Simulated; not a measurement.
Si2Mo: the effect of functional

The system is Si2Mo.

```xyz
3
Lattice="-1.6000 1.6000 3.9305 1.6000 -1.6000 3.9305 1.6000 1.6000 -3.9305" Properties=species:S:1:pos:R:3 pbc="T T T"
Mo    0.0000    0.0000    0.0000
Si    0.0000    0.0000    5.2433
Si    0.0000    0.0000    2.6177
```

Alike in all runs:

```yaml
Program: an electronic-structure code
Task: band structure
Potentials_or_basis: all-electron LAPW, scalar-relativistic
Cutoff: 205 eV (chosen from the basis error)
Basis_error_allowed: 0.002 eV/atom
k_mesh: 12 × 12 × 12
Occupations: fermi-dirac, width 0.05 eV
Spin: no spin polarisation
```

Q: One run gave: pressure 2.3 GPa; largest force 0.28 eV/Å. Which functional did it use?
A. r2SCAN
B. PBE
C. PBEsol
D. LDA

A: B.

```tsv
functional	pressure (GPa)	largest force (eV/Å)
PBEsol	-2.7	0.33
LDA	-6.1	0.38
r2SCAN	-1.4	0.36
PBE	2.3	0.28
```

Run times: 4 timed runs behind this (inputs of 3 atoms) took 22 to 26 s of wall time each, on 2 threads of Arm Neoverse V2. The hosts were shared, so the times are rough. The program was a development build.
